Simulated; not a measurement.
# Relaxing CuPd

These are results of DFT PBE, scalar-relativistic, plane waves, PAW, not measurements. Settings: 420 eV cutoff, 14×14×14 k-mesh, Gaussian smearing of 0.10 eV, no spin polarisation.

What was changed: biaxial strain in the a-b plane, c and atoms relaxed: -3.0 %.

Input:

```yaml
crystal:
  lattice:
    - [2.9243442705, 0.0, 0.0]
    - [0.0, 2.9243442705, 0.0]
    - [0.0, 0.0, 3.0690540901]
  atoms:
    - { symbol: Cu, position: [0.0, 0.0, 0.0] }
    - { symbol: Pd, position: [0.5, 0.5, 0.5] }
basis:
  ecutwfc: 420
kpoints:
  mp_grid: { grid: [14, 14, 14] }
hamiltonian:
  xc: pbe
scf:
  occupations: { method: gaussian, width: 0.1 }
output:
  forces: true
  stress: true
  eigenvalues: true
relax:
  adjacent_minimum: "off"
  f_tol: 0.008
  max_steps: 40
  cell: { stress_tol: 0.05, fix: [a, b, gamma] }
```

F is the free energy. Steps run on the plane waves of an earlier cell, but the last one, and at times one on the way, on a freshly chosen basis, so a repeated geometry can differ a little in energy. The held parts of the cell keep their stress, so P needn't end at zero.

Steps:

```csv
step,F − F(1) (eV),largest force component (eV/Å),V (Å³/atom),P (GPa)
1,0.0000,0.000,13.123,7.45
2,-0.0162,0.000,13.427,3.39
3,-0.0189,0.000,13.601,1.31
4,-0.0189,0.000,13.626,1.02
5,-0.0194,0.000,13.626,0.99
```

Relaxed structure:

```xyz
2
Lattice="2.9243 0.0000 0.0000 0.0000 2.9243 0.0000 0.0000 0.0000 3.1868" Properties=species:S:1:pos:R:3 pbc="T T T"
Cu    0.0000    0.0000    0.0000
Pd    1.4622    1.4622    1.5934
```

It takes space group P4/mmm (No. 123, tetragonal). The conventional cell has a = 2.924 Å, b = 2.924 Å, c = 3.187 Å, α = 90.00°, β = 90.00°, γ = 90.00°. Cu (site symmetry 4/mmm) is surrounded by 8 Pd at 2.61 Å and 4 Cu at 2.92 Å. Around Pd (site symmetry 4/mmm) lie 8 Cu at 2.61 Å and 4 Pd at 2.92 Å.

The run converged. The run took of the order of 40 core-seconds.